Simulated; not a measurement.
Levels of theory for VAg3O4 (C2/c)

All numbers come from a plane-wave code. Non-magnetic throughout; all numbers are computed.

Structure: a 16-atom cell of VAg3O4 (C2/c) from a materials database, at its r2SCAN minimum. It is monoclinic, C2/c (No. 15); a = 10.085 Å, b = 4.984 Å, c = 10.206 Å, β = 115.7° in the conventional setting, 14.45 Å³ an atom. V is surrounded by 4 O at 1.72–1.73 Å; Ag is surrounded by 4 O at 2.16–2.53 Å; Ag is surrounded by 4 O at 2.35–2.39 Å; O is surrounded by 1 V at 1.73 Å and 3 Ag at 2.16–2.46 Å; O is surrounded by 1 V at 1.72 Å and 3 Ag at 2.18–2.53 Å.

```cif
data_structure
_symmetry_space_group_name_H-M 'C2/c'
_symmetry_Int_Tables_number 15
_cell_length_a 10.0852
_cell_length_b 4.9840
_cell_length_c 10.2063
_cell_angle_alpha 90.000
_cell_angle_beta 115.690
_cell_angle_gamma 90.000
_cell_volume 462.31
loop_
_atom_site_label
_atom_site_type_symbol
_atom_site_symmetry_multiplicity
_atom_site_Wyckoff_symbol
_atom_site_fract_x
_atom_site_fract_y
_atom_site_fract_z
_atom_site_occupancy
V1 V 4 e 0.00000 0.53437 0.75000 1
Ag1 Ag 8 f 0.73766 0.95271 0.59437 1
Ag2 Ag 4 a 0.00000 0.00000 0.50000 1
O1 O 8 f 0.37902 0.76679 0.28662 1
O2 O 8 f 0.90727 0.33158 0.60181 1
```

Gaps on the r2SCAN cell, each the least over its mesh and the special points:
```tsv
level	k mesh	gap (eV)	kind	edges	least direct gap (eV)
PBE	6×6×4	0.89	indirect	Γ–C (0.90) → Γ–C (0.30)	1.17
PBE+SOC	6×6×4	0.88	indirect	Γ–C (0.90) → Γ–C (0.26)	1.16
r2SCAN	6×6×4	1.16	indirect	Γ–C (0.90) → Γ–C (0.26)	1.48
HSE06	4×4×2	2.05	indirect	Γ–C (0.90) → Γ	2.45
PBE0	4×4×2	2.78	indirect	Γ–C (0.90) → Γ	3.18
```
PBE, PBE+SOC: smearing of 0.02 eV; the others have fixed occupations.
Wave cutoffs: 420 eV, 500 eV (r2SCAN).
Points off the special ones are mesh points or PBE's searched band edges, reused at the other levels.

HSE06 gives an indirect gap of 2.05 eV, from Γ–C (0.90 of the way from Γ) to Γ; the least direct gap is 2.45 eV at Γ–C (0.50 of the way from Γ). Spin-orbit coupling changes the PBE gap by -0.01 eV, to 0.88 eV.

r2SCAN covers 24 % of the step from PBE to HSE06. For gaps to 0.1 eV, spin-orbit coupling (up to 0.01 eV here) can be left out. All these functionals give a gap of the same kind, indirect.

r2SCAN (ground state on 6×6×2): The electronic dielectric tensor ε∞ is a tensor with principal values 5.48, 5.50, 6.15. Born charges, averaged over directions: V +4.09, Ag +1.18 to +1.35, O -1.99 to -1.91 e. The program notes that the ground state's band table doesn't vouch for all the bands that the response reads.

Only the levels marked +SOC include spin-orbit coupling.

The meshes of the hybrids are coarse, so their gaps aren't converged to the digits shown.

Cost: 8 timed runs behind this (inputs of 16 atoms) took 15 s to 6.6 min of wall time each (median 65 s), on one NVIDIA H100 GPU, with 2 threads of AMD EPYC 7R13 (Zen 3). Among them: PBE band structure, 15 s; r2SCAN single point, 27 s; r2SCAN relaxation, 44 s; PBE relaxation, 71 s; PBE0 single point, 3.3 min; HSE06 single point, 3.7 min. The times give a sense of scale, and aren't a controlled comparison. The hosts were shared, so the times are rough. The program was a development build.
